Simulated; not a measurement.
# InP: a single-point run

Aim: the field gradients at the nuclei of InP, from a sound single-point run.

Program: an electronic-structure code. Level of theory: DFT, PBE, plane-wave PAW, default files, scalar-relativistic. These are calculated values, not measurements.

### Step 1. The starting structure

The structure is cubic, space group F-43m (No. 216). The conventional cell has a = 3.106 Å, b = 3.106 Å, c = 3.106 Å, α = 90.00°, β = 90.00°, γ = 90.00°. Around In (site symmetry -43m) lie 4 P at 1.34 Å. P (site symmetry -43m) has 4 In at 1.34 Å as nearest neighbours.

Coordinates:

```cif
data_structure
_symmetry_space_group_name_H-M 'P 1'
_symmetry_Int_Tables_number 1
_cell_length_a 2.1960
_cell_length_b 2.1960
_cell_length_c 2.1960
_cell_angle_alpha 60.000
_cell_angle_beta 60.000
_cell_angle_gamma 60.000
_cell_volume 7.49
loop_
_atom_site_label
_atom_site_type_symbol
_atom_site_fract_x
_atom_site_fract_y
_atom_site_fract_z
_atom_site_occupancy
In1 In 0.00000 0.00000 0.00000 1
P1 P 0.25000 0.25000 0.25000 1
```

### Step 2. Running it

input.yaml

```yaml
crystal:
  lattice:
    - [0.0, 1.55279053, 1.55279053]
    - [1.55279053, 0.0, 1.55279053]
    - [1.55279053, 1.55279053, 0.0]
  atoms:
    - { symbol: In, position: [0.0, 0.0, 0.0] }
    - { symbol: P, position: [0.25, 0.25, 0.25] }
kpoints:
  mp_grid: { grid: [13, 13, 13] }
scf:
  occupations: { method: fermi_dirac, width: 0.02 }
  max_iter: 100
hamiltonian:
  xc: pbe
  pseudopotentials: { kind: paw }
output:
  forces: true
  stress: true
  populations: true
  efg: { quadrupole_moments_barn: { In: 0.772 }, contact_densities: true }
```

Command:

```console
> dft run input.yaml --threads 1 --pin off --max-ram 3072MiB --backend cpu --events-out ev --progress --plain --runs-dir out
```

What happens when this is run?

The program finished normally, with warnings (efg cores unanswered, gradients without spin orbit). It gives a pressure of 5653 GPa, which is large; a structure far from rest gives such values too, whatever the setting.

The structure is shrunk by the factor 0.529 between bohr and ångström. The shortest distance in the input is 1.34 Å, between atoms 1 (In) and 2 (P).

Fix: give the lengths in the unit that the input reads.

Cost: of two timed runs behind this (inputs of 2 atoms), the shorter needed 5 s of wall time and the longer 6.6 s, on one thread of Intel Xeon Platinum 8488C (Sapphire Rapids). The hosts were shared, so the times are rough. The program was a development build.
